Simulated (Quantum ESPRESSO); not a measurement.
# VO (R-3m) in Quantum ESPRESSO: equation of state

Aim: energy against volume of VO in PBE, for its equilibrium volume and stiffness.

All numbers are computed with Quantum ESPRESSO 7.5; they aren't measurements. Logs are shortened: lines on timing, memory, paths and dates and some standing lists are left out, and cuts for length are marked.

### 1 The structure

The structure is trigonal, space group R-3m (No. 166). Conventional cell: a = 3.096 Å, b = 3.096 Å, c = 7.555 Å, α = 90.00°, β = 90.00°, γ = 120.00°. Around V (site symmetry -3m) lie 6 O at 2.19 Å. O (site symmetry -3m) has 6 V at 2.19 Å as nearest neighbours.

The cell comes from a database or a generator and needn't be the stable form of this composition.

### 2 Single point, PBE, collinear spin, ferromagnetic start, 9.82 Å³/atom

Input file pw.in:

```
&CONTROL
  calculation = 'scf'
  prefix = 'pwscf'
  outdir = './tmp'
  pseudo_dir = './pseudo'
  tprnfor = .true.
  tstress = .true.
  disk_io = 'nowf'
/
&SYSTEM
  ibrav = 0
  nat = 2
  ntyp = 2
  ecutwfc = 55
  ecutrho = 440
  nbnd = 19
  occupations = 'smearing'
  smearing = 'fd'
  degauss = 0.00367493
  nspin = 2
  starting_magnetization(1) = 0.1538
  starting_magnetization(2) = 0
/
&ELECTRONS
  conv_thr = 4d-10
  electron_maxstep = 120
  mixing_beta = 0.3
/
ATOMIC_SPECIES
V     50.9415 v_pbe_v1.4.uspp.F.UPF
O     15.9990 O.pbe-n-kjpaw_psl.0.1.UPF
CELL_PARAMETERS angstrom
   1.5163032476    0.8754380881    2.4669181563
  -1.5163032476    0.8754380881    2.4669181563
   0.0000000000   -1.7508761763    2.4669181563
ATOMIC_POSITIONS crystal
V      0.0000000000    0.0000000000    0.0000000000
O      0.5000000000    0.5000000000    0.5000000000
K_POINTS automatic
10 10 10 0 0 0
```

Potentials or basis: SSSP 1.3 efficiency PBE.

Launch:

```
> OMP_NUM_THREADS=1 pw.x -in pw.in > pw.out
```

pw.out:

```text
This program is part of the open-source Quantum ESPRESSO suite
     for quantum simulation of materials; please cite
         "P. Giannozzi et al., J. Phys.:Condens. Matter 21 395502 (2009);
         "P. Giannozzi et al., J. Phys.:Condens. Matter 29 465901 (2017);
         "P. Giannozzi et al., J. Chem. Phys. 152 154105 (2020);
     in publications or presentations arising from this work. More details at

     file O.pbe-n-kjpaw_psl.0.1.UPF: wavefunction(s)  2P renormalized
     Message from routine setup:
     using ibrav=0 with symmetry is DISCOURAGED, use correct ibrav instead

     Subspace diagonalization in iterative solution of the eigenvalue problem:
     a serial algorithm will be used

     G-vector sticks info
     --------------------
     sticks:   dense  smooth     PW     G-vecs:    dense   smooth      PW
     Sum         999     499    163                20635     7391    1411

     Using Slab Decomposition

     bravais-lattice index     =            0
     lattice parameter (alat)  =       5.7166  a.u.
     unit-cell volume          =     132.5910 (a.u.)^3
     number of atoms/cell      =            2
     number of atomic types    =            2
     number of electrons       =        19.00
     number of Kohn-Sham states=           19
     kinetic-energy cutoff     =      55.0000  Ry
     charge density cutoff     =     440.0000  Ry
     scf convergence threshold =      4.0E-10
     mixing beta               =       0.3000
     number of iterations used =            8  plain     mixing
     Exchange-correlation= SLA  PW   PBX  PBC
                           (   1   4   3   4   0   0   0)

     celldm(1)=   5.716618  celldm(2)=   0.000000  celldm(3)=   0.000000
     celldm(4)=   0.000000  celldm(5)=   0.000000  celldm(6)=   0.000000

     crystal axes: (cart. coord. in units of alat)
               a(1) = (   0.501240   0.289391   0.815482 )
               a(2) = (  -0.501240   0.289391   0.815482 )
               a(3) = (   0.000000  -0.578782   0.815482 )

     reciprocal axes: (cart. coord. in units 2 pi/alat)
               b(1) = (  0.997526  0.575922  0.408756 )
               b(2) = ( -0.997526  0.575922  0.408756 )
               b(3) = (  0.000000 -1.151844  0.408756 )

     PseudoPot. # 1 for V  read from file:
     v_pbe_v1.4.uspp.F.UPF
     Pseudo is Ultrasoft + core correction, Zval = 13.0
     Generated by new atomic code, or converted to UPF format
     Using radial grid of  853 points,  6 beta functions with:
                l(1) =   0
                l(2) =   0
                l(3) =   1
                l(4) =   1
                l(5) =   2
                l(6) =   2
     Q(r) pseudized with  8 coefficients,  rinner =    1.100   1.100   1.100
                                                       1.100   1.100

     PseudoPot. # 2 for O  read from file:
     O.pbe-n-kjpaw_psl.0.1.UPF
     Pseudo is Projector augmented-wave + core cor, Zval =  6.0
     Generated using "atomic" code by A. Dal Corso  v.5.0.99 svn rev. 10869
     Shape of augmentation charge: BESSEL
     Using radial grid of 1095 points,  4 beta functions with:
                l(1) =   0
                l(2) =   0
                l(3) =   1
                l(4) =   1
     Q(r) pseudized with 0 coefficients

     atomic species   valence    mass     pseudopotential
     V                13.00    50.94150     V ( 1.00)
     O                 6.00    15.99900     O ( 1.00)

     Starting magnetic structure
     atomic species   magnetization
     V               0.154
     O               0.000

     12 Sym. Ops., with inversion, found

   Cartesian axes

     site n.     atom                  positions (alat units)
         1        V      tau(   1) = (   0.0000000   0.0000000   0.0000000  )
         2        O      tau(   2) = (   0.0000000  -0.0000000   1.2232233  )

     number of k points=   116  Fermi-Dirac smearing, width (Ry)=  0.0037

     Number of k-points >= 100: set verbosity='high' to print them.

     Dense  grid:    20635 G-vectors     FFT dimensions: (  40,  40,  40)

     Smooth grid:     7391 G-vectors     FFT dimensions: (  27,  27,  27)

     Check: negative core charge=   -0.000007
     Generating pointlists ...
     new r_m :   0.2920 (alat units)  1.6695 (a.u.) for type    1
     new r_m :   0.2920 (alat units)  1.6695 (a.u.) for type    2

     Initial potential from superposition of free atoms

     starting charge      18.9988, renormalised to      19.0000

     negative rho (up, down):  2.642E-04 1.934E-04
     Starting wfcs are   14 randomized atomic wfcs +    5 random wfcs
     Checking if some PAW data can be deallocated...

     Self-consistent Calculation

     iteration #  1     ecut=    55.00 Ry     beta= 0.30
     Davidson diagonalization with overlap
     ethr =  1.00E-02,  avg # of iterations =  4.8

     negative rho (up, down):  2.130E-04 2.638E-04

     total energy              =    -186.74173770 Ry
[... 64 lines left out ...]

     iteration #  7     ecut=    55.00 Ry     beta= 0.30
     Davidson diagonalization with overlap
     ethr =  6.94E-07,  avg # of iterations =  1.1

     negative rho (up, down):  3.093E-05 1.827E-03

     total energy              =    -186.80774260 Ry
     estimated scf accuracy    <       0.00001792 Ry

     total magnetization       =     1.78 Bohr mag/cell
     absolute magnetization    =     1.78 Bohr mag/cell

     iteration #  8     ecut=    55.00 Ry     beta= 0.30
     Davidson diagonalization with overlap
     ethr =  9.43E-08,  avg # of iterations =  1.5

     negative rho (up, down):  3.132E-05 1.822E-03

     total energy              =    -186.80777276 Ry
     estimated scf accuracy    <       0.00001543 Ry

     total magnetization       =     1.83 Bohr mag/cell
     absolute magnetization    =     1.83 Bohr mag/cell

     iteration #  9     ecut=    55.00 Ry     beta= 0.30
     Davidson diagonalization with overlap
     ethr =  8.12E-08,  avg # of iterations =  1.0

     negative rho (up, down):  2.167E-05 1.927E-03

     total energy              =    -186.80770303 Ry
     estimated scf accuracy    <       0.00001617 Ry

     total magnetization       =     1.82 Bohr mag/cell
     absolute magnetization    =     1.82 Bohr mag/cell

     iteration # 10     ecut=    55.00 Ry     beta= 0.30
     Davidson diagonalization with overlap
     ethr =  8.12E-08,  avg # of iterations =  2.0
[... 25 lines left out ...]
     negative rho (up, down):  1.292E-05 2.030E-03

     total energy              =    -186.80766818 Ry
     estimated scf accuracy    <       0.00001167 Ry

     total magnetization       =     1.87 Bohr mag/cell
     absolute magnetization    =     1.87 Bohr mag/cell

     iteration # 13     ecut=    55.00 Ry     beta= 0.30
     Davidson diagonalization with overlap
     ethr =  2.04E-08,  avg # of iterations =  2.1

     negative rho (up, down):  1.677E-05 1.987E-03

     total energy              =    -186.80785805 Ry
     estimated scf accuracy    <       0.00000092 Ry

     total magnetization       =     1.96 Bohr mag/cell
     absolute magnetization    =     1.96 Bohr mag/cell

     iteration # 14     ecut=    55.00 Ry     beta= 0.30
     Davidson diagonalization with overlap
     ethr =  4.83E-09,  avg # of iterations =  2.0

     negative rho (up, down):  1.525E-05 2.004E-03

     total energy              =    -186.80787035 Ry
     estimated scf accuracy    <       0.00000023 Ry

     total magnetization       =     1.94 Bohr mag/cell
     absolute magnetization    =     1.94 Bohr mag/cell

     iteration # 15     ecut=    55.00 Ry     beta= 0.30
     Davidson diagonalization with overlap
     ethr =  1.22E-09,  avg # of iterations =  2.0

     negative rho (up, down):  1.579E-05 1.998E-03

     total energy              =    -186.80787239 Ry
     estimated scf accuracy    <          7.1E-09 Ry

     total magnetization       =     1.95 Bohr mag/cell
     absolute magnetization    =     1.95 Bohr mag/cell

     iteration # 16     ecut=    55.00 Ry     beta= 0.30
     Davidson diagonalization with overlap
     ethr =  3.74E-11,  avg # of iterations =  2.1

     negative rho (up, down):  1.531E-05 2.004E-03

     total energy              =    -186.80787251 Ry
     estimated scf accuracy    <       0.00000002 Ry

     total magnetization       =     1.94 Bohr mag/cell
     absolute magnetization    =     1.94 Bohr mag/cell

     iteration # 17     ecut=    55.00 Ry     beta= 0.30
     Davidson diagonalization with overlap
     ethr =  3.74E-11,  avg # of iterations =  2.1

     negative rho (up, down):  1.545E-05 2.002E-03

     total energy              =    -186.80787272 Ry
     estimated scf accuracy    <          2.8E-09 Ry

     total magnetization       =     1.95 Bohr mag/cell
     absolute magnetization    =     1.95 Bohr mag/cell

     iteration # 18     ecut=    55.00 Ry     beta= 0.30
     Davidson diagonalization with overlap
     ethr =  1.46E-11,  avg # of iterations =  2.0

     negative rho (up, down):  1.545E-05 2.002E-03

     Magnetic moment per site  (integrated on atomic sphere of radius R)
     atom   1 (R=0.292)  charge= 10.3033  magn=  1.5023
     atom   2 (R=0.292)  charge=  5.8668  magn=  0.0697

     End of self-consistent calculation

     Number of k-points >= 100: set verbosity='high' to print the bands.

     the Fermi energy is    16.6932 ev

!    total energy              =    -186.80787274 Ry
     estimated scf accuracy    <          5.6E-12 Ry
     smearing contrib. (-TS)   =      -0.00162817 Ry
     internal energy E=F+TS    =    -186.80624457 Ry

     The total energy is F=E-TS. E is the sum of the following terms:
     one-electron contribution =     -48.63060886 Ry
     hartree contribution      =      35.72213124 Ry
     xc contribution           =     -27.27194468 Ry
     ewald contribution        =    -137.11682821 Ry
     one-center paw contrib.   =      -9.50899406 Ry

     total magnetization       =     1.94 Bohr mag/cell
     absolute magnetization    =     1.94 Bohr mag/cell

     convergence has been achieved in  18 iterations

     negative rho (up, down):  1.545E-05 2.002E-03

     Forces acting on atoms (cartesian axes, Ry/au):

     atom    1 type  1   force =     0.00000000    0.00000000    0.00000000
     atom    2 type  2   force =     0.00000000   -0.00000000   -0.00000000

     Total force =     0.000000     Total SCF correction =     0.000000

     Computing stress (Cartesian axis) and pressure

     negative rho (up, down):  1.545E-05 2.002E-03
          total   stress  (Ry/bohr**3)                   (kbar)     P=      -38.36
  -0.00025461  -0.00000000  -0.00000000          -37.46       -0.00       -0.00
   0.00000000  -0.00025461  -0.00000000            0.00      -37.46       -0.00
   0.00000000  -0.00000000  -0.00027304            0.00       -0.00      -40.16

=------------------------------------------------------------------------------=
   JOB DONE.
=------------------------------------------------------------------------------=
```

Run time: 50 s. Hardware: 1 thread of AMD EPYC 9R45 (Zen 5), shared host; peak memory 0.19 GiB.

Results:

* Free energy: -2541.6506 eV
* Pressure: -3.8 GPa
* Band gap on the k mesh: none (metal or under the smearing width)
* Net moment: 1.94 μB per cell
* Absolute moment: 1.94 μB per cell
* Site moments: V +1.50; O +0.07 μB
* Valence electrons inside the program's atomic spheres: V 10.30; O 5.87

Caveat: semilocal functionals often make such compounds metallic where correlation or magnetic order opens a gap, which also shifts bond lengths.

### 3 Single point, PBE, collinear spin, ferromagnetic start, 10.03 Å³/atom

Changes to pw.in since step 2:

```diff
@@ -32,5 +32,5 @@
 CELL_PARAMETERS angstrom
-   1.5163032476    0.8754380881    2.4669181563
-  -1.5163032476    0.8754380881    2.4669181563
-   0.0000000000   -1.7508761763    2.4669181563
+   1.5269817913    0.8816033482    2.4842913918
+  -1.5269817913    0.8816033482    2.4842913918
+   0.0000000000   -1.7632066965    2.4842913918
 ATOMIC_POSITIONS crystal
```

Potentials or basis: SSSP 1.3 efficiency PBE.

Launch:

```
> OMP_NUM_THREADS=1 pw.x -in pw.in > pw.out
```

It took 43 s on 1 thread of AMD EPYC 9R45 (Zen 5), shared host; peak memory 0.2 GiB.

It converged, with:

```yaml
Free_energy: -2541.6387 eV
Pressure: -5.3 GPa
Band_gap_on_the_k_mesh: none (metal or under the smearing width)
Net_moment: 2.15 μB per cell
Absolute_moment: 2.15 μB per cell
Site_moments: V +1.66; O +0.07 μB
Valence_electrons_inside_the_program's_atomic_spheres: V 10.34; O 5.89
```

Caveat: semilocal functionals often make such compounds metallic where correlation or magnetic order opens a gap, which also shifts bond lengths.

### 4 Single point, PBE, collinear spin, ferromagnetic start, 10.24 Å³/atom

Changes to pw.in since step 3:

```diff
@@ -32,5 +32,5 @@
 CELL_PARAMETERS angstrom
-   1.5269817913    0.8816033482    2.4842913918
-  -1.5269817913    0.8816033482    2.4842913918
-   0.0000000000   -1.7632066965    2.4842913918
+   1.5375130330    0.8876835634    2.5014249773
+  -1.5375130330    0.8876835634    2.5014249773
+   0.0000000000   -1.7753671270    2.5014249773
 ATOMIC_POSITIONS crystal
```

Launch:

```
> OMP_NUM_THREADS=1 pw.x -in pw.in > pw.out
```

Run time: 41 s. Hardware: 1 thread of AMD EPYC 9R45 (Zen 5), shared host; peak memory 0.2 GiB.

The run converged. Its results:

```yaml
Free_energy: -2541.6229 eV
Pressure: -7.5 GPa
Band_gap_on_the_k_mesh: none (metal or under the smearing width)
Net_moment: 2.26 μB per cell
Absolute_moment: 2.26 μB per cell
Site_moments: V +1.75; O +0.07 μB
Valence_electrons_inside_the_program's_atomic_spheres: V 10.36; O 5.90
```

Caveat: semilocal functionals often make such compounds metallic where correlation or magnetic order opens a gap, which also shifts bond lengths.

### 5 Single point, PBE, collinear spin, ferromagnetic start, 10.45 Å³/atom

Changes to pw.in since step 4:

```diff
@@ -32,5 +32,5 @@
 CELL_PARAMETERS angstrom
-   1.5375130330    0.8876835634    2.5014249773
-  -1.5375130330    0.8876835634    2.5014249773
-   0.0000000000   -1.7753671270    2.5014249773
+   1.5479019497    0.8936816073    2.5183270101
+  -1.5479019497    0.8936816073    2.5183270101
+   0.0000000000   -1.7873632147    2.5183270101
 ATOMIC_POSITIONS crystal
```

Launch:

```
> OMP_NUM_THREADS=1 pw.x -in pw.in > pw.out
```

It took 40 s on 1 thread of AMD EPYC 9R45 (Zen 5), shared host; peak memory 0.21 GiB.

It converged, with:

- Free energy: -2541.6003 eV
- Pressure: -10.1 GPa
- Band gap on the k mesh: none (metal or under the smearing width)
- Net moment: 2.31 μB per cell
- Absolute moment: 2.31 μB per cell
- Site moments: V +1.79; O +0.07 μB
- Valence electrons inside the program's atomic spheres: V 10.39; O 5.92

Caveat: semilocal functionals often make such compounds metallic where correlation or magnetic order opens a gap, which also shifts bond lengths.

### 6 Single point, PBE, collinear spin, ferromagnetic start, 10.66 Å³/atom

Changes to pw.in since step 5:

```diff
@@ -32,5 +32,5 @@
 CELL_PARAMETERS angstrom
-   1.5479019497    0.8936816073    2.5183270101
-  -1.5479019497    0.8936816073    2.5183270101
-   0.0000000000   -1.7873632147    2.5183270101
+   1.5581532547    0.8996002010    2.5350051585
+  -1.5581532547    0.8996002010    2.5350051585
+   0.0000000000   -1.7992004021    2.5350051585
 ATOMIC_POSITIONS crystal
```

Potentials or basis: SSSP 1.3 efficiency PBE.

Launch:

```
> OMP_NUM_THREADS=1 pw.x -in pw.in > pw.out
```

It took 35 s on 1 thread of AMD EPYC 9R45 (Zen 5), shared host; peak memory 0.21 GiB.

The run converged. Its results:

```
Free energy                                           : -2541.5715 eV
Pressure                                              : -12.2 GPa
Band gap on the k mesh                                : none (metal or under the smearing width)
Net moment                                            : 2.37 μB per cell
Absolute moment                                       : 2.37 μB per cell
Site moments                                          : V +1.85; O +0.07 μB
Valence electrons inside the program's atomic spheres : V 10.41; O 5.93
```

Caveat: semilocal functionals often make such compounds metallic where correlation or magnetic order opens a gap, which also shifts bond lengths.

### 7 Single point, PBE, collinear spin, ferromagnetic start, 10.87 Å³/atom

Changes to pw.in since step 6:

```diff
@@ -32,5 +32,5 @@
 CELL_PARAMETERS angstrom
-   1.5581532547    0.8996002010    2.5350051585
-  -1.5581532547    0.8996002010    2.5350051585
-   0.0000000000   -1.7992004021    2.5350051585
+   1.5682714165    0.9054419245    2.5514666922
+  -1.5682714165    0.9054419245    2.5514666922
+   0.0000000000   -1.8108838490    2.5514666922
 ATOMIC_POSITIONS crystal
```

Launch:

```
> OMP_NUM_THREADS=1 pw.x -in pw.in > pw.out
```

Run time: 39 s. Hardware: 1 thread of AMD EPYC 9R45 (Zen 5), shared host; peak memory 0.21 GiB.

Results (log left out):

```yaml
Free_energy: -2541.5382 eV
Pressure: -13.6 GPa
Band_gap_on_the_k_mesh: none (metal or under the smearing width)
Net_moment: 2.46 μB per cell
Absolute_moment: 2.46 μB per cell
Site_moments: V +1.92; O +0.07 μB
Valence_electrons_inside_the_program's_atomic_spheres: V 10.44; O 5.95
```

Caveat: semilocal functionals often make such compounds metallic where correlation or magnetic order opens a gap, which also shifts bond lengths.

### 8 Single point, PBE, collinear spin, ferromagnetic start, 11.08 Å³/atom

Changes to pw.in since step 7:

```diff
@@ -32,5 +32,5 @@
 CELL_PARAMETERS angstrom
-   1.5682714165    0.9054419245    2.5514666922
-  -1.5682714165    0.9054419245    2.5514666922
-   0.0000000000   -1.8108838490    2.5514666922
+   1.5782606758    0.9112092260    2.5677185106
+  -1.5782606758    0.9112092260    2.5677185106
+   0.0000000000   -1.8224184520    2.5677185106
 ATOMIC_POSITIONS crystal
```

Launch:

```
> OMP_NUM_THREADS=1 pw.x -in pw.in > pw.out
```

It took 41 s on 1 thread of AMD EPYC 9R45 (Zen 5), shared host; peak memory 0.22 GiB.

The run converged. Its results:

* Free energy: -2541.5014 eV
* Pressure: -15.1 GPa
* Band gap on the k mesh: none (metal or under the smearing width)
* Net moment: 2.53 μB per cell
* Absolute moment: 2.53 μB per cell
* Site moments: V +1.98; O +0.06 μB
* Valence electrons inside the program's atomic spheres: V 10.46; O 5.96

Caveat: semilocal functionals often make such compounds metallic where correlation or magnetic order opens a gap, which also shifts bond lengths.

### 9 Equation of state, PBE, collinear spin, ferromagnetic start

Potentials or basis: SSSP 1.3 efficiency PBE.

No new run: the results of the series are fitted here.

Results:

```
Equilibrium volume                        : 9.60 Å³/atom (rough: see the caveat)
Bulk modulus at fixed shape and positions : 127 GPa (rough)
```

Energy against volume, from the lowest point:
```tsv
volume (Å³/atom)	energy (meV/atom)
9.824	0.00
10.033	5.96
10.242	13.83
10.451	25.15
10.660	39.54
10.869	56.18
11.078	74.62
```

Caveat: the fit is doubtful: noisy points or a state that changes with volume; the minimum lies near or beyond the end of the volumes run; the cell was scaled at fixed shape and fractional positions, which overstates the stiffness of a crystal with free parameters, most of all of layers and chains.
